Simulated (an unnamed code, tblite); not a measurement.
# SnS₂ with GFN2-xTB from a Python script

These are simulated results from tblite 0.8.0, not measurements. The cell began as a database structure and was relaxed with r2SCAN+rVV10 in plane waves (unnamed code). All runs are without spin polarisation.

It is hexagonal, P6_3mc (No. 186); a = 3.661 Å, c = 11.940 Å in the conventional setting, 23.10 Å³ an atom. Around Sn lie 6 S at 2.57 Å; around S lie 3 Sn at 2.57 Å.

tblite solves periodic systems at the zone centre alone, so the script builds a cluster of 3×3×1 conventional cells (54 atoms), which folds in a coarse mesh of k points.

The script, run.py:

```python
import json
from ase import Atoms
from ase.build import make_supercell
from ase.units import Bohr, GPa, Hartree
from tblite.interface import Calculator

atoms = Atoms(['Sn', 'Sn', 'S', 'S', 'S', 'S'],
              cell=[[3.66086861, 0.0, 0.0], [-1.8304343, 3.17040521, 0.0], [0.0, 0.0, 11.9399505]],
              scaled_positions=[[0.333333333, 0.666666667, 0.625035655], [0.666666667, 0.333333333, 0.125035655], [0.666666667, 0.333333333, 0.74760548], [0.333333333, 0.666666667, 0.24760548], [0.0, 0.0, 0.002360866], [0.0, 0.0, 0.502360866]],
              pbc=True)
cluster = make_supercell(atoms, [[3, 0, 0], [0, 3, 0], [0, 0, 1]])
calc = Calculator('GFN2-xTB', cluster.numbers, cluster.positions / Bohr, lattice=cluster.cell[:] / Bohr, periodic=cluster.pbc)
calc.set('temperature', 0.02 / Hartree)
calc.set('max-iter', 150)
res = calc.singlepoint()
levels = res.get('orbital-energies') * Hartree
nv = round(res.get('orbital-occupations').sum() / 2)
cells = len(cluster) // len(atoms)
out = {'energy_per_cell': res.get('energy') * Hartree / cells, 'homo': levels[nv - 1], 'lumo': levels[nv],
       'stress': (-res.get('virial') * Hartree / cluster.get_volume() / GPa).tolist(), 'charges': res.get('charges')[:len(atoms)].tolist(), 'electrons': 2 * nv / cells}
json.dump(out, open('results.json', 'w'))
for key, value in out.items():
    print(key, value)
```

Command: `python run.py`.

What it printed:

```
------------------------------------------------------------
  cycle        total energy    energy error   density error
------------------------------------------------------------
      1     -148.2028287813  -1.4843386E+02   1.2321451E+00
      2     -125.1984554084   2.3004373E+01   2.1235152E+00
      3      352.6176185983   4.7781607E+02   8.0337923E+00
      4     -153.8404334841  -5.0645805E+02   1.2240445E+00
      5     -156.0317103475  -2.1912769E+00   8.8307851E-01
      6     -156.4373029196  -4.0559257E-01   7.1542537E-01
      7     -156.7848469359  -3.4754402E-01   4.7940823E-01
      8     -156.8873692061  -1.0252227E-01   3.3389271E-01
      9     -156.9565217603  -6.9152554E-02   2.7753960E-01
     10     -156.9864480629  -2.9926303E-02   2.0857750E-01
     11     -157.0045536340  -1.8105571E-02   1.6115827E-01
     12     -157.0166157514  -1.2062117E-02   7.4188301E-02
     13     -157.0221761656  -5.5604141E-03   1.1983713E-02
     14     -157.0215467762   6.2938935E-04   2.1432337E-02
     15     -157.0223290799  -7.8230367E-04   2.2053182E-02
     16     -157.0230648177  -7.3573784E-04   1.0307481E-02
     17     -157.0231692200  -1.0440232E-04   7.0066254E-03
     18     -157.0232193866  -5.0166563E-05   4.5152789E-03
     19     -157.0232246301  -5.2435308E-06   2.5097247E-03
     20     -157.0232430148  -1.8384708E-05   1.0686102E-03
     21     -157.0232459477  -2.9328767E-06   1.1301354E-03
     22     -157.0232412318   4.7158937E-06   6.8611876E-04
     23     -157.0232276717   1.3560142E-05   1.5220693E-03
     24     -157.0232318566  -4.1849186E-06   1.5549535E-03
     25     -157.0232447327  -1.2876150E-05   1.3438294E-03
     26     -157.0232501802  -5.4474192E-06   1.1973288E-03
     27     -157.0232511376  -9.5741410E-07   1.0774378E-03
     28     -157.0232502191   9.1851535E-07   1.2073133E-03
     29     -157.0232495204   6.9865169E-07   1.3851755E-03
     30     -157.0232507593  -1.2389032E-06   1.2201133E-03
     31     -157.0232509284  -1.6908507E-07   1.1926952E-03
     32     -157.0232476835   3.2449210E-06   1.8232181E-03
     33     -157.0232502310  -2.5474697E-06   1.4662938E-03
     34     -157.0232535462  -3.3152895E-06   3.7403364E-04
     35     -157.0232537506  -2.0434359E-07   1.0938470E-04
     36     -157.0232537809  -3.0284269E-08   7.5378033E-05
     37     -157.0232537822  -1.3660610E-09   7.5673586E-05
     38     -157.0232537798   2.4832616E-09   5.5060456E-05
     39     -157.0232537862  -6.4709695E-09   3.8897422E-05
     40     -157.0232537918  -5.5540568E-09   3.4870658E-05
     41     -157.0232537919  -1.6513013E-10   3.5106618E-05
     42     -157.0232537924  -4.1285375E-10   3.5432334E-05
     43     -157.0232537934  -9.9944941E-10   3.6582618E-05
     44     -157.0232537992  -5.8815033E-09   2.9315249E-05
     45     -157.0232538005  -1.2259136E-09   1.7227078E-05
------------------------------------------------------------

energy_per_cell -474.75781932961803
homo -10.640193401626592
lumo -9.664109570867666
stress [[2.2598542307813503, -9.83108911543871e-06, 1.9570771872884004e-07], [-9.831089115495016e-06, 2.25984264856968, 8.951991191446195e-07], [1.9570771867091778e-07, 8.951991191352592e-07, -1.713586801530815]]
charges [0.264621040172037, 0.2646241088651187, -0.13343346634188893, -0.13343434444201674, -0.13114925630749422, -0.13114860358997216]
electrons 32.0
```

The cycle table is in hartree for the whole cluster, and the lines after it are in eV (the energy for one cell). The printed stress is in GPa and positive in compression, and the pressure is its mean diagonal.

GFN2-xTB gives a gap of 0.98 eV. On the same cell, plane-wave PBE (unnamed code, 12×12×2 k points and the special points) gives a gap of 1.28 eV and r2SCAN a gap of 1.59 eV; on shared hosts these took about 17 and 31 core-seconds on the 6-atom cell. Spin-orbit coupling, left out in all these runs, can cut or reorder the gap by tenths of an eV, up to about 1 eV with Pb or Bi. xTB was fitted to molecules, so gaps, charges and pressures of solids can be far off, and the gap also depends on the size of the cluster.

The same script was run on cells scaled at fixed shape and fractional coordinates:

| volume (Å³/atom) | energy (meV/atom) | pressure (GPa, positive in compression) | gap (eV) |
| --- | --- | --- | --- |
| 20.33 | 82.0 | 7.90 | 1.22 |
| 21.71 | 21.1 | 4.24 | 1.12 |
| 23.10 | 0.0 | 0.94 | 0.98 |
| 24.48 | 4.6 | -1.57 | 0.83 |
| 25.87 | 27.5 | -3.48 | 0.71 |

A Birch-Murnaghan fit puts the minimum at 23.46 Å³/atom, 1.6 % above the given cell, with a bulk modulus of 46 GPa at fixed shape.

xTB was fitted mostly to molecules, and a small cluster samples few k points, so gaps, pressures and kinks along a curve can be far from a solid's.

No spin-orbit coupling is included; it can move band edges with weight on the heavy atoms by tenths of an eV.
